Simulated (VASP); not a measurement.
Runs of VASP 6.6.1 on GaS. The cell holds a slab with vacuum, 8 atoms: a = 3.589 Å, b = 3.589 Å, c = 30.331 Å, α = 90.00°, β = 90.00°, γ = 120.00°. 

```tsv
task	level	potentials or basis	spin	cell	k mesh	cutoff (eV)	gap on the mesh (eV)	largest force (eV/Å)
single point	PBE	VASP PAW PBE potentials, release 64 (Ga_d, S)	off	as given	18 × 18 × 1	700	2.10	0.08
relaxation of shape and atoms at fixed volume	PBE+D3(BJ)	VASP PAW PBE potentials, release 64 (Ga_d, S)	off	atoms relaxed at fixed volume	12 × 12 × 1	520	2.10	-
single point	PBE	VASP PAW PBE potentials, release 64 (Ga_d, S)	off	as given	6 × 6 × 1	520	2.13	0.08
single point	PBE	VASP PAW PBE potentials, release 64 (Ga, S)	off	as given	18 × 18 × 1	500	(a)	0.22
single point	PBE	VASP PAW PBE potentials, release 64 (Ga_d, S)	SOC, no magnetisation	as given	12 × 12 × 1	520	-	0.08
single point	PBE	VASP PAW PBE potentials, release 64 (Ga_d, S)	off	as given	18 × 18 × 1	520	2.10	0.08
```

Alike in all rows: smearing gaussian 0.05 eV.

Question: Fill in the values left out.

Answer: (a) 2.09.

A k mesh can miss the band edges, and rows without SOC leave out spin-orbit coupling on Ga.

The runs don't all hold the same shells in valence.

Wall times with 8 atoms in the input: PBE single point (4 runs), 4.9 to 37 min each; PBE+D3(BJ) relaxation, 55 min; PBE single point with spin-orbit coupling, 67 min. They ran on one MPI rank of Intel Xeon Platinum 8488C (Sapphire Rapids). Each time covers all that its run computed. The hosts were shared with other jobs, which can slow a run.
